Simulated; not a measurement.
**MoS2: the effect of functional**

The system is MoS2.

```xyz
3
Lattice="1.6110 0.9301 6.2706 -1.6110 0.9301 6.2706 0.0000 -1.8602 6.2706" Properties=species:S:1:pos:R:3 pbc="T T T"
Mo    0.0000    0.0000    0.0000
S     0.0000    0.0000    7.8445
S     0.0000    0.0000    4.7030
```

Measurements of this composition are mostly on another form, of space group No. 194.

The cell isn't the ideal one: volume scaled by 1.06.

Alike in all runs:

| Property | Result |
| --- | --- |
| Program | unnamed code |
| Task | single point |
| Potentials or basis | all-electron LAPW, scalar-relativistic |
| Basis error allowed | 0.002 eV/atom |
| k mesh | 10 × 10 × 10 |
| Occupations | fermi-dirac, width 0.05 eV |
| Spin | no spin polarisation |

```csv
functional,cutoff,gap on the mesh (eV),pressure (GPa),largest force (eV/Å)
LDA,236 eV (chosen from the basis error),?,?,?
PBEsol,236 eV (chosen from the basis error),0.96,-7.7,0.73
r2SCAN,235 eV (chosen from the basis error),1.08,-4.5,0.65
```

Task: What does the run with functional LDA give?

Result: gap on the mesh 0.92 eV; pressure -10.1 GPa; largest force 0.89 eV/Å.

A k mesh can miss the band edges.

Wall time of the runs with 3 atoms in the input: PBEsol single point, 45 s; LDA single point, 46 s; r2SCAN single point, 49 s. They ran on 2 threads of Arm Neoverse V1. Each time covers all that its run computed. The hosts were shared, and the program was a development build.
